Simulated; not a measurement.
Method: DFT PBE, scalar-relativistic, plane waves, PAW. Cutoff 420 eV, Γ-centred meshes of about 0.25 Å⁻¹ or finer for metals and 0.3 Å⁻¹ for insulators (2π included), Gaussian smearing. No spin polarisation.

A is a structure of KF on record, a cell as deposited in COD. B is the lowest cell that a search over 26 trial structures found without seeing A, relaxed at this level.

A.

Space group Fm-3m (No. 225). a = 5.347 Å, b = 5.347 Å, c = 5.347 Å, α = 90.00°, β = 90.00°, γ = 90.00°
```
atom  site  symmetry       x       y       z
   K    4a      m-3m  0.0000  0.0000  0.0000
   F    4b      m-3m  0.5000  0.0000  0.0000
```

B.

Space group Fm-3m (No. 225). a = 5.420 Å, b = 5.420 Å, c = 5.420 Å, α = 90.00°, β = 90.00°, γ = 90.00°
```json
{"atom": "K", "site": "4a", "symmetry": "m-3m", "x": "0.0000", "y": "0.0000", "z": "0.0000"}
{"atom": "F", "site": "4b", "symmetry": "m-3m", "x": "0.5000", "y": "0.0000", "z": "0.0000"}
```

Question: Did the search find A's structure, and how do the energies compare once A is relaxed?

Answer: A relaxes into the same structure; its volume changes by 4.1 % to 19.89 Å³/atom. The two are level, and the search found it.

Some types were kept out of the candidates beforehand, so the set may lack a known form.

Time and hardware: 3 of the runs behind this (PBE cell relaxation; inputs of 2 atoms) took 5.2 to 5.3 s of wall time each, on one thread of Arm Neoverse V2. Launch command: `dft run input.yaml --threads 1 --pin off --max-ram 2560MiB --backend cpu --events-out ev --progress --plain --runs-dir out`. The hosts were shared, and the program was a development build.
